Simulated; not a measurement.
TiNi:

```
Ni Ti
1.0
     2.98807    0.00000    0.00000
     0.00000    2.98807    0.00000
     0.00000    0.00000    2.98807
Ni Ti
1 1
Direct
  0.00000 0.00000 0.00000
  0.50000 0.50000 0.50000
```

The cell comes from a database or a generator and needn't be the stable form of this composition.

Base run:

```yaml
Program: an electronic-structure code
Functional: PBE
Potentials_or_basis: built-in PAW
Cutoff: "420 eV (not typed: the program's choice for these potentials)"
k_mesh: 7 × 7 × 7
Occupations: fermi-dirac, width 0.05 eV
Spin: collinear spin, antiferromagnetic start
Starting_moments: "[1.0, -1.0] μB"
Hubbard_terms: Ni d U = 3 eV, Ti d U = 3 eV
```

Its results: band gap on the k mesh none (metal or under the smearing width); pressure 13.0 GPa; net moment -1.91 μB per cell; site moments Ni -0.58; Ti -1.01 μB.

Question: The run is repeated on the same cell with these changes: hubbard terms from Ni d U = 3 eV, Ti d U = 3 eV to Ni d U = 5 eV, Ti d U = 5 eV. What comes out?

Answer: Band gap on the k mesh none (metal or under the smearing width); pressure 25.4 GPa; net moment -2.00 μB per cell; site moments Ni -0.41; Ti -1.29 μB.

Caveats: the magnetic or orbital state may not be the lowest; the U is typed as a test and isn't derived for this compound; the starting moments weren't kept.

Time and hardware: of two timed runs behind this (inputs of 2 atoms), the shorter took 46 s of wall time and the longer 97 s, on 2 threads of Arm Neoverse V1. Launch command: `dft run input.yaml --threads 2 --pin off --max-ram 5632MiB --backend cpu --events-out ev --progress --plain --runs-dir out`. The hosts were shared with other jobs. The program was a development build.
